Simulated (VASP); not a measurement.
HfS2:

```
CELL_PARAMETERS angstrom
3.63966 0.00000 0.00000
-1.81983 3.15204 0.00000
0.00000 0.00000 6.05556
ATOMIC_POSITIONS crystal
Hf 0.00000 0.00000 0.00000
S 0.33333 0.66667 0.23605
S 0.66667 0.33333 0.76395
```

The cell is a database's computed one.

| Property | Result |
| --- | --- |
| Program | VASP 6.6.1 |
| Task | relaxation of cell and atoms |
| Functional | BEEF-vdW |
| Potentials or basis | VASP PAW PBE potentials, release 64 (Hf_pv, S) |
| Cutoff | 600 eV |
| k mesh | 8 × 8 × 5 |
| Occupations | fermi-dirac, width 0.05 eV |
| Spin | no spin polarisation |

At the start: pressure 1.7 GPa; volume 23.16 Å³/atom.

Task: Where does the relaxation end?

Result: Over 18 steps the energy falls by 3.7 meV/atom and the volume is 24.16 Å³/atom (+4.3 %); space group P-3m1 (No. 164, to 0.05 Å).

Step by step:
```csv
step,energy change (eV),largest force (eV/Å),pressure (GPa),volume (Å³)
1,0.0000,0.1818,1.66,69.47
2,0.0040,0.3465,-1.94,71.91
3,-0.0062,0.0545,0.00,70.52
4,-0.0062,0.0504,0.05,70.50
5,-0.0069,0.0570,0.07,70.59
6,-0.0083,0.0751,0.13,70.87
7,-0.0084,0.0831,0.16,70.98
8,-0.0090,0.0777,0.11,71.19
9,-0.0104,0.0622,-0.07,71.82
10,-0.0107,0.0293,-0.39,73.09
11,-0.0109,0.0416,-0.25,72.56
12,-0.0107,0.0744,0.41,72.42
13,-0.0111,0.0040,0.01,72.50
14,-0.0111,0.0035,0.01,72.50
15,-0.0111,0.0189,-0.12,72.53
16,-0.0111,0.0024,0.00,72.50
17,-0.0111,0.0004,0.01,72.50
18,-0.0111,0.0020,0.02,72.49
```

Final structure:
```
Hf S
1.0
     3.65180    0.00000    0.00000
    -1.82590    3.16255    0.00000
     0.00000    0.00000    6.27684
Hf S
1 2
Direct
  0.00000 0.00000 0.00000
  0.33333 0.66667 0.22991
  0.66667 0.33333 0.77009
```

Caveat: the PAW data sets were made with another functional, which shifts forces and pressure a little.

Run time: the BEEF-vdW cell relaxation behind this (3 atoms in its input) needed 13 min of wall time on one MPI rank of Intel Xeon 6975P-C (Granite Rapids). Command: `mpirun -np 1 vasp_std > vasp.out`. The host was shared, so the time is rough.
